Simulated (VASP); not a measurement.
# Li₂O: relaxation of the cell

Li₂O, Fm-3m (no. 225), 3 atoms in the cell. PBEsol; PAW potentials O, Li_sv (PBE set).

## Input

INCAR.step1:
```
ALGO     = Normal         # electronic algorithm
EDIFF    = 1E-8           # SCF threshold, eV
EDIFFG   = -0.005         # ionic threshold
ENCUT    = 900            # plane-wave cutoff, eV
GGA      = PS             # functional
IBRION   = 2              # ionic algorithm
ISIF     = 3              # what is computed and relaxed
ISMEAR   = 0              # smearing method
KPAR     = 4            
LASPH    = True           # aspherical terms in the spheres
LCHARG   = False          # write CHGCAR
LREAL    = False          # projectors in reciprocal space
LWAVE    = False          # write WAVECAR
NELM     = 120            # most SCF steps
NSW      = 60             # ionic steps
PREC     = Accurate       # precision mode
SIGMA    = 0.02           # smearing width, eV
```

INCAR.step2, as INCAR.step1 but for:
```
- EDIFFG = -0.005
- IBRION = 2
+ EDIFFG = -0.001
+ IBRION = 1
```

KPOINTS:
```
k-points
0
Gamma
  12 12 12
```

POSCAR.step1:
```
Li2O
1.0
    0.0000000000      2.3268543819      2.3268543819
    2.3268543819      0.0000000000      2.3268543819
    2.3268543819      2.3268543819      0.0000000000
O Li
1 2
Direct
    0.0000000000      0.0000000000      0.0000000000
    0.2500000000      0.2500000000      0.2500000000
    0.7500000000      0.7500000000      0.7500000000
```

Commands (each step's output is kept before the next begins):
```
cat potpaw_PBE.64/O/POTCAR potpaw_PBE.64/Li_sv/POTCAR > POTCAR
cp INCAR.step1 INCAR
cp POSCAR.step1 POSCAR
mpirun -np 4 vasp_std > vasp.out
cp CONTCAR POSCAR
cp INCAR.step2 INCAR
mpirun -np 4 vasp_std > vasp.out
```

## Result

- Volume (A^3): 24.133
- Pressure left (GPa): -0.02
- Ionic steps: 5
- SCF steps in all: 53

Ionic steps (each pass sets up its plane waves anew for its first cell):

| Pass | Step | Energy (eV) | Volume (A^3/atom) | Pressure (GPa) | SCF steps |
|---|---|---|---|---|---|
| 1 | 1 | -14.74698 | 8.3988 | -3.34 | 15 |
| 1 | 2 | -14.75651 | 8.1877 | -1.45 | 9 |
| 1 | 3 | -14.75848 | 8.0470 | -0.04 | 9 |
| 2 | 4 | -14.75824 | 8.0470 | -0.04 | 15 |
| 2 | 5 | -14.75824 | 8.0444 | -0.02 | 5 |

The volume after each pass is 8.0470, 8.0444 A^3/atom.

VASP 6.6.1 took 21 s on 4 cores (Intel Xeon 6975P-C (Granite Rapids)), a shared host.
